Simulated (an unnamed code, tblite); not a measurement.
# CuBiSeO with GFN2-xTB from a Python script

These are simulated results from tblite 0.8.0, not measurements. The cell began as a database structure and was relaxed with r2SCAN+rVV10 in plane waves (unnamed code). It may be hypothetical. All runs are without spin polarisation.

The symmetry is P4/nmm (No. 129, tetragonal); conventional cell a = 3.903 Å, c = 8.946 Å, 17.04 Å³ an atom. Cu is surrounded by 4 Se at 2.49 Å; Bi is surrounded by 4 O at 2.32 Å and 4 Se at 3.22 Å; Se is surrounded by 4 Cu at 2.49 Å and 4 Bi at 3.22 Å; O is surrounded by 4 Bi at 2.32 Å.

tblite solves periodic systems at the zone centre alone, so the script builds a cluster of 3×3×1 conventional cells (72 atoms), which folds in a coarse mesh of k points.

Input script:

```python
import json
from ase import Atoms
from ase.build import make_supercell
from ase.units import Bohr, GPa, Hartree
from tblite.interface import Calculator

atoms = Atoms(['Cu', 'Cu', 'Bi', 'Bi', 'Se', 'Se', 'O', 'O'],
              cell=[[3.903226, -0.0, -0.0], [-0.0, 3.903226, -0.0], [0.0, -0.0, 8.946365]],
              scaled_positions=[[0.0, 0.0, 0.5], [0.5, 0.5, 0.5], [-0.0, 0.5, 0.859844], [0.5, -0.0, 0.140156], [0.5, -0.0, 0.673582], [0.0, 0.5, 0.326418], [0.5, 0.5, 0.0], [-0.0, -0.0, 0.0]],
              pbc=True)
cluster = make_supercell(atoms, [[3, 0, 0], [0, 3, 0], [0, 0, 1]])
calc = Calculator('GFN2-xTB', cluster.numbers, cluster.positions / Bohr, lattice=cluster.cell[:] / Bohr, periodic=cluster.pbc)
calc.set('temperature', 0.02 / Hartree)
calc.set('max-iter', 150)
res = calc.singlepoint()
levels = res.get('orbital-energies') * Hartree
nv = round(res.get('orbital-occupations').sum() / 2)
cells = len(cluster) // len(atoms)
out = {'energy_per_cell': res.get('energy') * Hartree / cells, 'homo': levels[nv - 1], 'lumo': levels[nv],
       'stress': (-res.get('virial') * Hartree / cluster.get_volume() / GPa).tolist(), 'charges': res.get('charges')[:len(atoms)].tolist(), 'electrons': 2 * nv / cells}
json.dump(out, open('results.json', 'w'))
for key, value in out.items():
    print(key, value)
```

Command: `python run.py`.

Output:

```
------------------------------------------------------------
  cycle        total energy    energy error   density error
------------------------------------------------------------
      1     -241.9457953436  -2.4225210E+02   4.5125645E-01
      2     -246.3743067846  -4.4285114E+00   1.2767904E-01
      3     -246.3960221180  -2.1715333E-02   6.5864744E-02
      4     -246.4095019027  -1.3479785E-02   2.3112369E-02
      5     -246.4111440240  -1.6421213E-03   1.0215922E-02
      6     -246.4118743807  -7.3035675E-04   7.6733945E-03
      7     -246.4116290064   2.4537436E-04   5.1467152E-03
      8     -246.4116709982  -4.1991830E-05   3.7774605E-03
      9     -246.4121819341  -5.1093596E-04   1.3863842E-03
     10     -246.4122324135  -5.0479354E-05   2.5882789E-04
     11     -246.4122352535  -2.8400200E-06   1.1781562E-04
     12     -246.4122353697  -1.1622609E-07   2.8155643E-05
     13     -246.4122353890  -1.9239224E-08   9.5356361E-06
------------------------------------------------------------

energy_per_cell -745.0242731441056
homo -9.389847603360279
lumo -7.7075832975673775
stress [[-6.116260115956816, -7.429374045695035e-07, 8.39579231945877e-07], [-7.429374046027263e-07, -6.116260115956538, -8.395792272048585e-07], [8.395792319276636e-07, -8.395792271615525e-07, -2.104636299881944]]
charges [0.44293263032121144, 0.44293349539428906, 1.297763110593283, 1.2977662311398155, -1.0612314308534816, -1.0612259358746547, -0.6794679465513536, -0.6794569656110121]
electrons 56.0
```

The cycle table is in hartree for the whole cluster, and the lines after it are in eV (the energy for one cell). The printed stress is in GPa and positive in compression, and the pressure is its mean diagonal.

GFN2-xTB gives a gap of 1.68 eV. On the same cell, plane-wave PBE (unnamed code, 6×6×4 k points and the special points) gives a gap of 0.31 eV and r2SCAN a gap of 0.61 eV; on shared hosts these took about 15 and 33 core-seconds on the 8-atom cell. Spin-orbit coupling, left out in all these runs, can cut or reorder the gap by tenths of an eV, up to about 1 eV with Pb or Bi. xTB was fitted to molecules, so gaps, charges and pressures of solids can be far off, and the gap also depends on the size of the cluster.

The same script was run on cells scaled at fixed shape and fractional coordinates:

```
volume (Å³/atom)  energy (meV/atom)  pressure (GPa, positive in compression)  gap (eV)
           14.99               11.6                                     7.84      3.13
           16.02              -14.0                                     0.65      2.34
           17.04                0.0                                    -4.78      1.68
           18.06               43.2                                    -8.81      1.14
           19.08              109.8                                   -12.08      0.71
```

A Birch-Murnaghan fit puts the minimum at 16.13 Å³/atom, 5.4 % below the given cell, with a bulk modulus of 93.4 GPa at fixed shape.

xTB was fitted mostly to molecules, and a small cluster samples few k points, so gaps, pressures and kinks along a curve can be far from a solid's.

Spin-orbit coupling is left out; in compounds of Pb, Bi, Tl or Hg it can lower a gap by up to about 1 eV, split its edges or invert the bands.
